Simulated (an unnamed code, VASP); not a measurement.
**AlP: VASP beside the unnamed code**

```
Al P
1.0
     0.00000    2.72550    2.72550
     2.72550    0.00000    2.72550
     2.72550    2.72550    0.00000
Al P
1 1
Direct
  0.00000 0.00000 0.00000
  0.25000 0.25000 0.25000
```

Alike in both runs: functional PBE; k mesh 9 × 9 × 9; occupations fermi-dirac, width 0.02 eV; no spin polarisation.

The unnamed code relaxed the structure, and its values are those at the end. VASP's run is a single point on that final structure, the one shown.

|  | VASP | unnamed code |
| --- | --- | --- |
| version | VASP 6.6.1 | unnamed code |
| potentials or method | VASP PAW PBE potentials, release 64 (Al, P) | plane-wave PAW, scalar-relativistic |
| plane-wave cutoff (eV) | 520 | 420 |
| valence electrons in the cell | 8 | 8 |

```csv
,VASP,unnamed code,unnamed code less VASP
gap on the k mesh at the Fermi level (eV),1.65,1.65,+0.002
pressure (GPa),2.6,2.7,+0.11
```

The functional is the same, so the differences come from potentials, cutoffs and numerics. The unnamed code warned: «stress_scf_threshold_loose».

Caveats: an odd mesh through Γ misses points on the zone boundary, where band edges often lie. PBE gaps usually lie below the measured ones, often by a third to a half.

How long it took:

|  | VASP | unnamed code |
| --- | --- | --- |
| wall time | not given | 3 s |
| run on | 1 core | 1 thread |
| processor | AMD EPYC 9R45 (Zen 5) | Arm Neoverse V2 |
| launch command | `mpirun -np 1 vasp_std > vasp.out` | `dft run input.yaml --threads 1 --pin off --max-ram 2560MiB --backend cpu --events-out ev --progress --plain --runs-dir out` |

Each time is that of a single run on a host shared with other jobs, which can slow it. The unnamed code's time covers its whole relaxation. The unnamed code was a development build. These times show the scale of the cost.
